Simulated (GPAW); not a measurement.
Write an ASE script for GPAW 26.7.0 that does the following.

```
Task                : single point
Functional          : PBE
Potentials or basis : GPAW PAW data sets (gpaw-data 1.2.1)
Cutoff              : 600 eV
Basis               : pw
k mesh              : 7 × 7 × 7
Occupations         : gaussian, width 0.03 eV
Spin                : no spin polarisation
Maxiter             : 150
```

The structure of TlCl lies in POSCAR:

```
TlCl
1.0
    3.8340000000      0.0000000000      0.0000000000
    0.0000000000      3.8340000000      0.0000000000
    0.0000000000      0.0000000000      3.8340000000
Tl Cl
1 1
Direct
    0.0000000000      0.0000000000      0.0000000000
    0.5000000000      0.5000000000      0.5000000000
```

The input as run:

run.py

```python
from ase.dft.bandgap import bandgap
from ase.io import read, write
from ase.units import GPa
from gpaw import GPAW, PW

atoms = read('POSCAR')

calc = GPAW(mode=PW(600),
            xc='PBE',
            kpts={'size': (7, 7, 7), 'gamma': True},
            occupations={'name': 'methfessel-paxton', 'order': 0, 'width': 0.03},
            nbands=19,
            convergence={'density': 1e-05, 'energy': 1e-05},
            maxiter=150,
            txt='gpaw.txt')
atoms.calc = calc
energy = atoms.get_potential_energy()
forces = atoms.get_forces()
stress = atoms.get_stress()
calc.write('gs.gpw')
write('result.traj', atoms)
print(f'Energy: {energy:.6f} eV')
print('Forces (eV/A):')
print(forces.round(4))
print('Stress (GPa):', (stress / GPa).round(3))
print('Fermi level:', round(calc.get_fermi_level(), 4), 'eV')
print(f'Gap: {bandgap(calc)[0]:.4f} eV, direct: {bandgap(calc, direct=True)[0]:.4f} eV')
```

Potentials or basis: GPAW PAW data sets (gpaw-data 1.2.1), pw.

Run with:

```console
$ OMP_NUM_THREADS=1 python run.py
```

Results of the run:

```json
{
  "Pressure": "1.1 GPa",
  "Band gap on the k mesh": "2.49 eV, direct"
}
```

Caveat: spin-orbit coupling is left out, which as a rule narrows the gap of such compounds by several tenths of an eV; an odd mesh through Γ misses points on the zone boundary, where band edges often lie.

Run time: 14 s on 1 thread of Intel(R) Xeon(R) Processor @ 2.70GHz, with other jobs on the host, peak memory 0.16 GiB.
